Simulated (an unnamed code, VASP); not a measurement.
Two plane-wave programs on TaC

```
CELL_PARAMETERS angstrom
0.00000 2.22300 2.22300
2.22300 0.00000 2.22300
2.22300 2.22300 0.00000
ATOMIC_POSITIONS crystal
Ta 0.00000 0.00000 0.00000
C 0.50000 0.50000 0.50000
```

Alike in both runs: task single point; functional PBE; k mesh 10 × 10 × 10; occupations gaussian, width 0.02 eV; no spin polarisation.

|  | VASP | unnamed code |
| --- | --- | --- |
| version | VASP 6.6.1 | unnamed code |
| potentials or method | VASP PAW PBE potentials, release 64 (Ta_sv_GW, C_GW) | unnamed-code PAW |
| plane-wave cutoff (eV) | 550 | 420 |
| valence electrons in the cell | 17 | 17 |

VASP gave:

```
gap on the k mesh at the Fermi level (eV) : none
pressure (GPa)                            : 6.4
```

**Question.** Estimate the unnamed code's values.

**Answer.** gap on the k mesh at the Fermi level (eV): none; pressure (GPa): 6.6.

A gap of «none» marks a metal or a gap that the smearing closes. The functional is the same, so the differences come from potentials, cutoffs and numerics.

Caveats: the pressure holds a Pulay correction of +0.3 GPa for the finite cutoff (unnamed code). Spin-orbit coupling is left out, which matters for the levels of Ta.

Time and hardware:

- unnamed code: 0.45 s of wall time on 2 threads of an Intel Xeon 6975P-C (Granite Rapids), started by `dft run input.yaml --threads 2 --pin off --max-ram 5632MiB --backend cpu --events-out ev --progress --plain --runs-dir out`.

Each run was timed once on a host shared with other jobs, which can slow it. A time includes anything else that the run computed. The unnamed code was a development build.
